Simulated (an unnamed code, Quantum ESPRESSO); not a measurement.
# GaP (F-43m): Raman and infrared activity

Aim: Raman and infrared lines of GaP (F-43m).

Main program and level: Quantum ESPRESSO 8.0 development, patched; DFT LDA, scalar-relativistic, plane waves, PseudoDojo norm-conserving pseudopotentials.

**Measured values to reproduce.**

For GaP, zinc blende (literature value (Refs. 34, 36)), “Temperature dependence of the optical phonon reflection band in GaP” (2021, arxiv:2105.06662) quotes earlier work: static dielectric constant (static dielectric constant (paper prints symbol eps_inf but compares …) 11.147 [Literature value printed with the symbol eps_inf, but compared with the static constant …]; Raman mode (TO at Gamma) 367.3 cm⁻¹ at 300 K; infrared mode (TO at Gamma) 366.3 ± 0.3 cm⁻¹ at 300 K.

## Step 1: The structure

Symmetry: F-43m, No. 216, cubic system. The conventional cell has a = 5.451 Å, b = 5.451 Å, c = 5.451 Å, α = 90.00°, β = 90.00°, γ = 90.00°. Nearest to Ga lie 4 P at 2.36 Å. Nearest to P lie 4 Ga at 2.36 Å. Farther neighbours are not listed.

Coordinates:

```cif
data_structure
_symmetry_space_group_name_H-M 'F-43m'
_symmetry_Int_Tables_number 216
_cell_length_a 5.4505
_cell_length_b 5.4505
_cell_length_c 5.4505
_cell_angle_alpha 90.000
_cell_angle_beta 90.000
_cell_angle_gamma 90.000
_cell_volume 161.92
loop_
_atom_site_label
_atom_site_type_symbol
_atom_site_symmetry_multiplicity
_atom_site_Wyckoff_symbol
_atom_site_fract_x
_atom_site_fract_y
_atom_site_fract_z
_atom_site_occupancy
Ga1 Ga 4 a 0.00000 0.00000 0.00000 1
P1 P 4 d 0.25000 0.25000 0.75000 1
```

## Step 2: A probe with smearing

Before anything dear is run, a loose run with smearing shows whether this is a metal and how far the cell is from rest.

Contents of probe.in:

```
 &control
    calculation='scf',
    prefix='x',
    outdir='./tmp',
    pseudo_dir='./pseudo',
    tprnfor=.true.,
    tstress=.true.,
    verbosity='high',
 /
 &system
    ibrav=2,
    celldm(1)=10.29995224,
    nat=2,
    ntyp=2,
    ecutwfc=80.0,
    occupations='smearing',
    smearing='gaussian',
    degauss=0.01,
 /
 &electrons
    conv_thr=1.0d-07,
    mixing_beta=0.7,
    electron_maxstep=100,
 /
ATOMIC_SPECIES
 Ga     69.7230  Ga.upf
 P      30.9738  P.upf
ATOMIC_POSITIONS crystal
 Ga     0.000000000   0.000000000   0.000000000
 P      0.250000000   0.250000000   0.250000000
K_POINTS automatic
 6 6 6 0 0 0
```

Run with:

```console
$ OMP_NUM_THREADS=1 mpirun -n 4 pw.x -nk 4 -in probe.in > probe.out
```

Log:

```text
[banners, grids, parts of the stress and lines that vanish by symmetry left out]
Program PWSCF v.8.0dev
     bravais-lattice index     =            2
     lattice parameter (alat)  =      10.3000  a.u.
[...]
kinetic-energy cutoff     =      80.0000  Ry
     charge density cutoff     =     320.0000  Ry
     scf convergence threshold =      1.0E-07
[...]
Exchange-correlation= SLA-PW-NOGX-NOGC
                           (   1   4   0   0   0   0   0)
[...]
24 Sym. Ops. (no inversion) found
[...]
(     0          1          0      )
                  (     0          0          1      )
[...]
(  0.0000000  1.0000000  0.0000000 )
                  (  0.0000000  0.0000000  1.0000000 )
[...]
(     1          0         -1      )
                  (     0          0         -1      )
[...]
(  0.0000000  1.0000000  0.0000000 )
[...]
(    -1          0          1      )
                  (    -1          0          0      )
[...]
(  0.0000000  0.0000000  1.0000000 )
                  (  0.0000000 -1.0000000  0.0000000 )
[...]
number of k points=    16  Gaussian smearing, width (Ry)=  0.0100
[...]
End of self-consistent calculation
[...]
the Fermi energy is     8.2342 ev
!    total energy              =    -166.69658619 Ry
[...]
convergence has been achieved in   6 iterations
[...]
atom    1 type  1   force =    -0.00000000    0.00000000    0.00000000
     atom    2 type  2   force =     0.00000000    0.00000000   -0.00000000
[...]
Total force =     0.000000     Total SCF correction =     0.000000
[...]
total   stress  (Ry/bohr**3)                   (kbar)     P=      -29.08
[...]
XML data file, charge density, pseudopotentials, collected wavefunctions

   JOB DONE.
```

The job ended after 3.7 s (4 MPI ranks of Arm Neoverse V1, shared host).

Read from the output:

```
volume per atom   : 20.24 Å³
pressure          : -2.908 GPa
gap on the k-mesh : 1.498 eV
```

A gap of 1.5 eV opens on this mesh, so the crystal is taken as an insulator; the start stands at -2.9 GPa.

## Step 3: Relaxing the cell and atoms

Frequencies change by per cents with a per cent of volume, so the structure is first brought to rest at this level of theory.

Contents of relax.in:

```
 &control
    calculation='vc-relax',
    prefix='x',
    outdir='./tmp',
    pseudo_dir='./pseudo',
    tprnfor=.true.,
    tstress=.true.,
    forc_conv_thr=2.0d-05,
    etot_conv_thr=1.0d-07,
    nstep=40,
 /
 &system
    ibrav=2,
    celldm(1)=10.29995224,
    nat=2,
    ntyp=2,
    ecutwfc=80.0,
    occupations='fixed',
    nbnd=11,
 /
 &electrons
    conv_thr=1.0d-11,
    mixing_beta=0.7,
    electron_maxstep=100,
 /
 &ions
 /
 &cell
    press_conv_thr=0.2,
 /
ATOMIC_SPECIES
 Ga     69.7230  Ga.upf
 P      30.9738  P.upf
ATOMIC_POSITIONS crystal
 Ga     0.000000000   0.000000000   0.000000000
 P      0.250000000   0.250000000   0.250000000
K_POINTS automatic
 10 10 10 0 0 0
```

Run with:

```console
$ OMP_NUM_THREADS=1 mpirun -n 4 pw.x -nk 4 -in relax.in > relax.out
```

Log:

```text
[banners, grids, parts of the stress and lines that vanish by symmetry left out]
[banner, memory and clock lines left out]
Program PWSCF v.8.0dev

[...]
kinetic-energy cutoff     =      80.0000  Ry
     charge density cutoff     =     320.0000  Ry
     scf convergence threshold =      1.0E-11
[...]
energy convergence thresh.=      1.0E-07
     force convergence thresh. =      2.0E-05
     press convergence thresh. =      2.0E-01
     Exchange-correlation= SLA-PW-NOGX-NOGC
                           (   1   4   0   0   0   0   0)
[...]
24 Sym. Ops. (no inversion) found
[...]
number of k points=    47
[...]
End of self-consistent calculation
[...]
highest occupied, lowest unoccupied level (ev):     7.3584    8.8206
!    total energy              =    -166.69789171 Ry
[...]
convergence has been achieved in  10 iterations
[...]
atom    1 type  1   force =     0.00000000    0.00000000    0.00000000
     atom    2 type  2   force =    -0.00000000   -0.00000000    0.00000000
     Total force =     0.000000     Total SCF correction =     0.000000
[...]
total   stress  (Ry/bohr**3)                   (kbar)     P=      -29.30
[...]
number of bfgs steps    =   0
[...]
CELL_PARAMETERS (alat= 10.29995224)
[...]
ATOMIC_POSITIONS (crystal)
Ga               0.0000000000        0.0000000000        0.0000000000
P                0.2500000000        0.2500000000        0.2500000000
[...]
New effective cutoffs (rho, wfc):  322.86   80.79
[...]
End of self-consistent calculation
[...]
highest occupied, lowest unoccupied level (ev):     7.5560    8.9948
!    total energy              =    -166.69853723 Ry
[...]
convergence has been achieved in   7 iterations
[...]
atom    1 type  1   force =    -0.00000000    0.00000000   -0.00000000
     atom    2 type  2   force =     0.00000000    0.00000000    0.00000000
     Total force =     0.000000     Total SCF correction =     0.000000
[...]
total   stress  (Ry/bohr**3)                   (kbar)     P=      -17.31
[...]
number of bfgs steps    =   1
[...]
CELL_PARAMETERS (alat= 10.29995224)
[...]
ATOMIC_POSITIONS (crystal)
Ga              -0.0000000000       -0.0000000000        0.0000000000
P                0.2500000000        0.2500000000        0.2500000000
[...]
New effective cutoffs (rho, wfc):  327.46   81.95
[...]
End of self-consistent calculation
[...]
highest occupied, lowest unoccupied level (ev):     7.8415    9.2454
!    total energy              =    -166.69885540 Ry
[...]
convergence has been achieved in   9 iterations
[...]
atom    1 type  1   force =     0.00000000   -0.00000000   -0.00000000
     atom    2 type  2   force =    -0.00000000   -0.00000000   -0.00000000
     Total force =     0.000000     Total SCF correction =     0.000000
[...]
total   stress  (Ry/bohr**3)                   (kbar)     P=        1.09
[...]
number of bfgs steps    =   2
[...]
CELL_PARAMETERS (alat= 10.29995224)
[...]
ATOMIC_POSITIONS (crystal)
[...]
New effective cutoffs (rho, wfc):  327.19   81.88
[...]
End of self-consistent calculation
[...]
highest occupied, lowest unoccupied level (ev):     7.8245    9.2305
!    total energy              =    -166.69885657 Ry
[...]
convergence has been achieved in   7 iterations
[...]
atom    1 type  1   force =     0.00000000    0.00000000   -0.00000000
     atom    2 type  2   force =     0.00000000    0.00000000    0.00000000
     Total force =     0.000000     Total SCF correction =     0.000000
[...]
total   stress  (Ry/bohr**3)                   (kbar)     P=       -0.04
[...]
number of bfgs steps    =   3
[...]
small trust_radius: resetting bfgs history
[...]
CELL_PARAMETERS (alat= 10.29995224)
[...]
ATOMIC_POSITIONS (crystal)
[...]
New effective cutoffs (rho, wfc):  327.20   81.88
[...]
End of self-consistent calculation
[...]
highest occupied, lowest unoccupied level (ev):     7.8248    9.2308
!    total energy              =    -166.69885657 Ry
[...]
convergence has been achieved in   4 iterations
[...]
atom    1 type  1   force =    -0.00000000   -0.00000000    0.00000000
     atom    2 type  2   force =     0.00000000    0.00000000    0.00000000
     Total force =     0.000000     Total SCF correction =     0.000000
[...]
total   stress  (Ry/bohr**3)                   (kbar)     P=       -0.02
[...]
bfgs converged in   5 scf cycles and   4 bfgs steps
[...]
End of BFGS Geometry Optimization
     Final enthalpy           =    -166.6988565691 Ry
     File ./tmp/x.bfgs deleted, as requested
[...]
CELL_PARAMETERS (alat= 10.29995224)
[...]
ATOMIC_POSITIONS (crystal)
Ga              -0.0000000000       -0.0000000000        0.0000000000
P                0.2500000000        0.2500000000        0.2500000000
[...]
Final scf calculation at the relaxed structure.
[...]
kinetic-energy cutoff     =      80.0000  Ry
     charge density cutoff     =     320.0000  Ry
     scf convergence threshold =      1.0E-13
[...]
press convergence thresh. =      2.0E-01
     Exchange-correlation= SLA-PW-NOGX-NOGC
                           (   1   4   0   0   0   0   0)
[...]
24 Sym. Ops. (no inversion) found
[...]
number of k points=    47
[...]
c_bands: 1 eigenvalues not converged on the other pools
[...]
End of self-consistent calculation
[...]
highest occupied, lowest unoccupied level (ev):     7.8248    9.2308
!    total energy              =    -166.69884460 Ry
[...]
convergence has been achieved in  11 iterations
[...]
atom    1 type  1   force =     0.00000000    0.00000000    0.00000000
     atom    2 type  2   force =     0.00000000    0.00000000   -0.00000000
     Total force =     0.000000     Total SCF correction =     0.000000
[...]
total   stress  (Ry/bohr**3)                   (kbar)     P=       -0.20
[...]
XML data file, charge density, pseudopotentials, collected wavefunctions
```

Run time: 54 s. Hardware: 4 MPI ranks; 3.6 min of CPU time.

The steps of the relaxation:

```csv
step,energy less that of the first step (eV),largest force (eV/Å),pressure (GPa),volume (Å³)
1,0.0000,0.0000,-2.93,40.48
2,-0.0088,0.0000,-1.73,39.88
3,-0.0131,0.0000,0.11,39.04
4,-0.0131,0.0000,0.00,39.09
5,-0.0131,0.0000,0.00,39.09
6,-0.0130,0.0000,-0.02,39.09
```

```csv
"conventional cell, symmetrised",before,after,change
a (Å),5.451,5.387,-1.2 %
b (Å),5.451,5.387,-1.2 %
c (Å),5.451,5.387,-1.2 %
volume (Å³/atom),20.24,19.54,-3.4 %
```

The relaxed structure:

```
Ga P
1.0
    -2.69367    0.00000    2.69367
     0.00000    2.69367    2.69367
    -2.69367    2.69367    0.00000
Ga P
1 1
Direct
  0.00000 0.00000 0.00000
  0.25000 0.25000 0.25000
```

The last row of the table of steps is pw.x's closing run on a basis chosen anew for the final cell, so its energy can jump.

Read from the output:

```yaml
volume_per_atom: 19.54 Å³
pressure: -0.02 GPa
gap_on_the_k_mesh: 1.406 eV
```

The volume changes by -3.4 % from the cell with which this run began.

## Step 4: Self-consistent run for the response

The response is built on this ground state, so it is converged far tighter than an energy would need. With a gap, occupations are fixed, which also allows the response to an electric field.

Contents of scf.in:

```
 &control
    calculation='scf',
    prefix='x',
    outdir='./tmp',
    pseudo_dir='./pseudo',
    tprnfor=.true.,
    tstress=.true.,
 /
 &system
    ibrav=2,
    celldm(1)=10.18058663,
    nat=2,
    ntyp=2,
    ecutwfc=80.0,
    occupations='fixed',
    nbnd=11,
 /
 &electrons
    conv_thr=1.0d-12,
    mixing_beta=0.7,
    electron_maxstep=100,
 /
ATOMIC_SPECIES
 Ga     69.7230  Ga.upf
 P      30.9738  P.upf
ATOMIC_POSITIONS crystal
 Ga     0.000000000   0.000000000   0.000000000
 P      0.250000000   0.250000000   0.250000000
K_POINTS automatic
 12 12 12 0 0 0
```

Run with:

```console
$ OMP_NUM_THREADS=1 mpirun -n 4 pw.x -nk 4 -in scf.in > scf.out
```

Log:

```text
[banners, grids, parts of the stress and lines that vanish by symmetry left out]
[banner, memory and clock lines left out]
Program PWSCF v.8.0dev

[...]
kinetic-energy cutoff     =      80.0000  Ry
     charge density cutoff     =     320.0000  Ry
     scf convergence threshold =      1.0E-12
[...]
Exchange-correlation= SLA-PW-NOGX-NOGC
                           (   1   4   0   0   0   0   0)
[...]
24 Sym. Ops. (no inversion) found
[...]
number of k points=    72
[...]
End of self-consistent calculation
[...]
highest occupied, lowest unoccupied level (ev):     7.8245    9.2173
!    total energy              =    -166.69887523 Ry
[...]
convergence has been achieved in  11 iterations
[...]
atom    1 type  1   force =     0.00000000    0.00000000   -0.00000000
     atom    2 type  2   force =    -0.00000000   -0.00000000    0.00000000
     Total force =     0.000000     Total SCF correction =     0.000000
[...]
total   stress  (Ry/bohr**3)                   (kbar)     P=       -0.18
[...]
XML data file, charge density, pseudopotentials, collected wavefunctions
```

It took 18 s on 4 MPI ranks.

Read from the output:

```yaml
pressure: -0.018 GPa
gap_on_the_k_mesh: 1.393 eV
```

The cell stands at -0.018 GPa, close enough for phonons.

[end of part 1 of 3]

[Host names and launcher messages were left out of these logs when they were recorded.]

[Logs are printed without paths, hosts, clocks, repeated set-up lines and the standing remarks that a program may print on its own settings, such as how far it seeks lower states.]

[Hosts, paths, dates, database ids (printed as entryN), source tags and the programs' standing remarks are cut or masked in the printed files.]
